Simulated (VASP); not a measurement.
SiC (Moissanite 3C): single point with PBE

**Experimental background.**

From “Insight into the structural, elastic and electronic properties of a new orthorhombic 6O-SiC polytype”, 2020, pmc:7200658, for a bulk crystal of SiC: band gap 2.4 eV (indirect).

SiC (Moissanite 3C):

```
CELL_PARAMETERS angstrom
0.00000 2.17900 2.17900
2.17900 0.00000 2.17900
2.17900 2.17900 0.00000
ATOMIC_POSITIONS crystal
Si 0.00000 0.00000 0.00000
C 0.75000 0.75000 0.75000
```

| Property | Result |
| --- | --- |
| Program | VASP 6.6.1 |
| Task | single point |
| Functional | PBE |
| Potentials or basis | VASP PAW PBE potentials, release 64 (Si, C) |
| Cutoff | 520 eV |
| k mesh | 10 × 10 × 10 |
| Occupations | gaussian, width 0.017 eV |
| Spin | no spin polarisation |
| Further INCAR settings | ALGO = Normal; EDIFF = 1e-06; NBANDS = 11 |

The pressure is 3.2 GPa and the band gap on the k mesh is 1.36 eV, indirect (least direct gap 4.54 eV).

Levels at points of the mesh, in eV from the valence-band top:
```csv
k point,band 1,band 2,band 3,band 4,band 5,band 6,band 7,band 8,band 9
"(0.00, 0.00, 0.00)",-15.40,0.00,0.00,0.00,6.23,7.31,7.31,7.31,14.51
"(0.50, 0.00, 0.00)",-11.84,-8.53,-1.05,-1.05,5.43,7.23,7.23,10.05,16.20
"(0.50, 0.50, 0.00)",-10.39,-7.79,-3.18,-3.18,1.36,4.32,14.04,14.04,14.79
```

Wall time 14 s on 1 thread of Intel(R) Xeon(R) Platinum 8375C CPU @ 2.90GHz (Ice Lake) (shared host), peak memory 0.13 GiB.

A measured gap of SiC is 2.4 eV (indirect; quoted in “Insight into the structural, elastic and electronic properties of a new orthorhombic 6O-SiC polytype”, 2020, pmc:7200658); the calculated 1.36 eV misses it by -1.04 eV. The value is that of PBE on a finite k mesh, which can miss the band edges, without temperature or zero-point motion. Semilocal functionals fall short of measured gaps as a rule.
